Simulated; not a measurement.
KCl: the effect of functional

Crystal: KCl.

```
CELL_PARAMETERS angstrom
3.88972 0.00000 0.00000
0.00000 3.88972 0.00000
0.00000 0.00000 3.88972
ATOMIC_POSITIONS crystal
K 0.00000 0.00000 0.00000
Cl 0.50000 0.50000 0.50000
```

Measurements of this composition are mostly on another form, of space group No. 225.

The cell isn't the ideal one: volume scaled by 1.04.

Alike in all runs:

- Program: an electronic-structure code
- Task: single point
- Potentials or basis: all-electron LAPW, scalar-relativistic
- Cutoff: 122 eV (chosen from the basis error)
- Basis error allowed: 0.001 eV/atom
- k mesh: 7 × 7 × 7
- Occupations: fermi-dirac, width 0.05 eV
- Spin: no spin polarisation

Task: One run gave: gap on the mesh 5.40 eV; pressure -1.7 GPa. Which functional did it use?
A. r2SCAN
B. PBEsol
C. LDA

Result: A.

| functional | gap on the mesh (eV) | pressure (GPa) |
| --- | --- | --- |
| LDA | 4.23 | -3.5 |
| PBEsol | 4.49 | -1.9 |
| r2SCAN | 5.40 | -1.7 |

Caveats: an odd mesh through Γ misses points on the zone boundary, where band edges often lie.

Wall time of the runs with 2 atoms in the input: LDA single point, 3.5 s; PBEsol single point, 3.6 s; r2SCAN single point, 5.6 s. They ran on one thread of Arm Neoverse V1. This isn't a like-for-like benchmark. The hosts were shared, so the times are rough. The program was a development build.
